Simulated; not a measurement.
SnAs: convergence with ecutrho ratio

SnAs:

```
Sn As
1.0
     0.00000    2.84050    2.84050
     2.84050    0.00000    2.84050
     2.84050    2.84050    0.00000
Sn As
1 1
Direct
  0.00000 0.00000 0.00000
  0.50000 0.50000 0.50000
```

- Program: an electronic-structure code
- Task: convergence study
- Functional: LDA
- Potentials or basis: built-in PAW
- Cutoff: 420 eV
- Density cutoff: 1680 eV
- k mesh: 7 × 7 × 7
- Occupations: fermi-dirac, width 0.1 eV
- Spin: no spin polarisation

These are the settings of the first run; the series varies ecutrho ratio, with any setting tied to it.

Hardware: 2 threads of AMD EPYC 9R14 (Zen 4) (shared host).

```
ecutrho ratio  energy less the tightest run, at zero smearing (meV/atom)  SCF cycles  CPU time (s)  peak memory (GiB)
            4                                                       0.00           6          0.81               0.36
            5                                                       0.00           6          0.85               0.34
            6                                                       0.00           6          0.84               0.36
            8                                                       0.00           6          0.95               0.37
           10                                                       0.00           6          0.96               0.36
           12                                                       0.00           6          0.99                0.4
```

Against the tightest run, the energy stays within 1 meV/atom from 4 on. The tightest run that finished is the yardstick and may itself not be fully converged.
